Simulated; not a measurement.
# Could CdTe exist in this structure?

Plane-wave DFT with scalar-relativistic PAW potentials. The crystal relaxes under PBE to F-43m with a = 6.617 Å, 36.22 Å³/atom. No spin polarisation.

```yaml
crystal:
  lattice:
    - [0.00000, 3.30869, 3.30869]
    - [3.30869, 0.00000, 3.30869]
    - [3.30869, 3.30869, 0.00000]
  atoms:
    - { symbol: Cd, position: [0.00000, 0.00000, 0.00000] }
    - { symbol: Te, position: [0.25000, 0.25000, 0.25000] }
```

**Question.** Test it against the elements, against displacements at the zone centre and against strain.

**Answer.**
- Energy over the elements: -0.464 eV/atom (PBE, standard states in the same functional, gases uncorrected)
- Optical modes at Γ: all 3 real, at 130 cm⁻¹ (PBE, without the LO-TO term)
- Least eigenvalue of the elastic tensor: 16 GPa (PBE)

It passes all three tests. So it is a local minimum against everything tried and bound against the elements. Modes at other wave vectors, other structures and decomposition into other compounds weren't tested here.

Cost: 5 timed runs behind this took 10 s to 2.9 min of wall time each (median 30 s), on one thread of various Arm Neoverse and Intel Xeon processors (where recorded). Some hosts were shared, and the program was a development build.
